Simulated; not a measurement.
BN (R3m) from a database of computed structures, relaxed with r2SCAN+rVV10. The symmetry is R3m (No. 160, trigonal); conventional cell a = 2.500 Å, c = 9.760 Å, 8.81 Å³ an atom. Around B lie 3 N at 1.44 Å; around N lie 3 B at 1.44 Å.

```yaml
crystal:
  lattice:
    - [1.25012, 0.72176, 3.25333]
    - [-1.25012, 0.72176, 3.25333]
    - [0.00000, -1.44352, 3.25333]
  atoms:
    - { symbol: B, position: [0.99969, 0.99969, 0.99969] }
    - { symbol: N, position: [0.33274, 0.33274, 0.33274] }
```

5 runs of the program on this cell differ in the functional (and in the settings that go with it). Levels are in eV from each run's valence top; v1 is the last filled band, c1 the first empty one.

Run A, mean stress -3.6 GPa (compression positive):

| point | v2 | v1 | c1 | c2 |
| --- | --- | --- | --- | --- |
| Γ | -1.36 | -1.36 | 5.02 | 11.55 |
| T | -1.38 | -1.38 | 10.18 | 11.45 |
| H₂ | -6.86 | -0.57 | 4.66 | 12.12 |
| L | -4.15 | -0.62 | 5.13 | 9.93 |
| S₀ | -7.04 | -0.23 | 4.42 | 12.08 |
| F | -4.23 | -1.34 | 3.95 | 9.83 |

Run B, mean stress +0.6 GPa (compression positive):

| point | v2 | v1 | c1 | c2 |
| --- | --- | --- | --- | --- |
| Γ | -1.37 | -1.37 | 5.72 | 12.47 |
| T | -1.40 | -1.40 | 11.26 | 12.37 |
| H₂ | -7.22 | -0.54 | 5.41 | 13.11 |
| L | -4.27 | -0.61 | 5.91 | 10.64 |
| S₀ | -7.44 | -0.22 | 5.19 | 13.07 |
| F | -4.35 | -1.33 | 4.65 | 10.54 |

Run C, mean stress -0.4 GPa (compression positive):

| point | v2 | v1 | c1 | c2 |
| --- | --- | --- | --- | --- |
| Γ | -1.61 | -1.61 | 7.15 | 14.10 |
| T | -1.64 | -1.64 | 12.89 | 13.99 |
| H₂ | -7.70 | -0.58 | 6.86 | 14.53 |
| L | -4.63 | -0.67 | 7.36 | 12.23 |
| S₀ | -7.93 | -0.23 | 6.62 | 14.50 |
| F | -4.72 | -1.43 | 6.07 | 12.10 |

Run D, mean stress -0.5 GPa (compression positive):

| point | v2 | v1 | c1 | c2 |
| --- | --- | --- | --- | --- |
| Γ | -1.61 | -1.61 | 6.50 | 13.41 |
| T | -1.63 | -1.63 | 12.22 | 13.31 |
| H₂ | -7.69 | -0.57 | 6.18 | 13.86 |
| L | -4.62 | -0.66 | 6.68 | 11.53 |
| S₀ | -7.92 | -0.23 | 5.95 | 13.83 |
| F | -4.71 | -1.42 | 5.40 | 11.41 |

Run E, mean stress -0.9 GPa (compression positive):

| point | v2 | v1 | c1 | c2 |
| --- | --- | --- | --- | --- |
| Γ | -2.21 | -2.21 | 13.47 | 22.41 |
| T | -2.25 | -2.25 | 20.71 | 22.26 |
| H₂ | -9.58 | -0.63 | 14.07 | 21.62 |
| L | -5.81 | -0.72 | 14.55 | 20.06 |
| S₀ | -9.92 | -0.27 | 13.84 | 21.66 |
| F | -5.91 | -1.67 | 12.84 | 19.87 |

Problem. Match the runs to LDA, r2SCAN, HSE06, DDH-PBE0, Hartree-Fock.

Solution. A is LDA, B is r2SCAN, C is DDH-PBE0, D is HSE06, E is Hartree-Fock. In order of the gap: LDA 3.95, r2SCAN 4.65, HSE06 5.40, DDH-PBE0 6.07, Hartree-Fock 12.84 eV.

Spin-unpolarised throughout; all numbers are computed.

The stress of a hybrid is loosely converged in these runs.

Cost: 9 timed runs behind this (inputs of 2 atoms) needed 1.8 to 44 s of wall time each (median 14 s), on 2 threads of Arm Neoverse V2. Among them: LDA single point, 1.8 s; PBE band structure, 2 s; r2SCAN single point, 4.2 s; r2SCAN+rVV10 relaxation, 15 s; HSE06 single point, 43 s. Launch command: `dft run input.yaml --threads 2 --pin off --max-ram 2211MiB --backend cpu --events-out ev --progress --plain --runs-dir out`. This isn't a like-for-like benchmark. The hosts were shared with other jobs. The program was a development build.
